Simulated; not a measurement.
## Does BaHgO2 in R-3m form from BaO and HgO?

Plane-wave DFT with scalar-relativistic PAW potentials, cutoff 420 eV, Γ-centred meshes chosen by cell and gap, Gaussian smearing with energies taken to zero width. Every cell was relaxed (cell and atoms) in a run of its own, within the symmetry of its start. Functional: PBEsol.

The ternary relaxed to R-3m, 4 atoms in the computed cell, a = 4.096 Å, c = 19.210 Å; sites (symmetry × multiplicity) Ba -3m × 3, Hg -3m × 3, O 3m × 6.

Total energies hold large constants for each element; a whole number of eV per atom of each element is taken off below, which cancels in a balanced reaction.

```tsv
compound	lowest structure computed	structures tried	V (Å³/atom)	gap on mesh (eV)	E (eV per formula unit, common shift removed)
BaHgO2	R-3m	1	23.26	2.50	-6.9183
BaO	Fm-3m	2	20.69	1.84	-5.0888
HgO	P3_121	3	16.49	1.43	-1.0168
```

**Question.** Balance the reaction and work out its energy at 0 K.

**Answer.** The balance is BaO + HgO → BaHgO2. ΔE = -0.813 eV per formula unit, -203 meV/atom, and the volume changes by 25.2 %. The ternary lies below these binaries, so it can form from them; whether it is stable also hangs on other ternaries and on other oxidation states, which this balance leaves out. Against the elements it is bound by 1.68 eV/atom, 8 times the size of this reaction energy: most of the binding is already in the binaries, and stability is decided by the small rest. A lower form of a binary that wasn't tried would raise the value, and a lower form of the ternary would lower it. This functional puts HgO lowest in P3_121, which isn't its usual phase at room temperature.

Spin-orbit coupling is left out, which matters for the bands of heavy elements. An odd mesh misses points on the zone edge, so a gap read on it can be too wide.

Run times: 6 timed runs behind this needed 3.3 to 47 s of wall time each (median 7.3 s), on 1 to 4 threads of various AMD EPYC and Intel Xeon processors (where recorded). Launch command of the longest: `dft run input.yaml --threads 1 --pin off --max-ram 2560MiB --backend cpu --events-out ev --progress --plain --runs-dir out`. Some hosts were shared, and the program was a development build.
